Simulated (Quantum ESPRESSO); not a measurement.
BiClO:

```
Bi Cl O
1.0
     3.88551    0.00000    0.00000
     0.00000    3.88551    0.00000
     0.00000    0.00000    7.34890
Bi Cl O
2 2 2
Direct
  0.00000 0.50000 0.67096
  0.50000 0.00000 0.32904
  0.50000 0.00000 0.85280
  0.00000 0.50000 0.14720
  0.50000 0.50000 0.50000
  0.00000 0.00000 0.50000
```

Base run:

```yaml
Program: Quantum ESPRESSO 7.5
Functional: AM05
Potentials_or_basis: PseudoDojo 0.4.1 SR PBE standard
Cutoff: 1143 eV
Density_cutoff: 4572 eV
k_mesh: 4 × 4 × 2, shifted
Occupations: fermi-dirac, width 0.05 eV
Spin: no spin polarisation
```

Its results: pressure 1.1 GPa; largest force 0.156 eV/Å; electronic dielectric tensor (diagonal) 6.66, 6.66, 5.19.

**Question.** The run is repeated on the same cell with these changes: functional from AM05 to WC. What comes out?

**Answer.** Pressure 0.6 GPa; largest force 0.251 eV/Å; electronic dielectric tensor (diagonal) 6.72, 6.72, 5.25.

Caveats: the potentials were made for another functional, which shifts forces and pressure.

Run times: of two timed runs behind this (inputs of 6 atoms), the shorter needed 13 min of wall time and the longer 14 min, on one thread of Intel Xeon at 2.5 GHz (Skylake/Cascade Lake). The hosts were shared with other jobs.
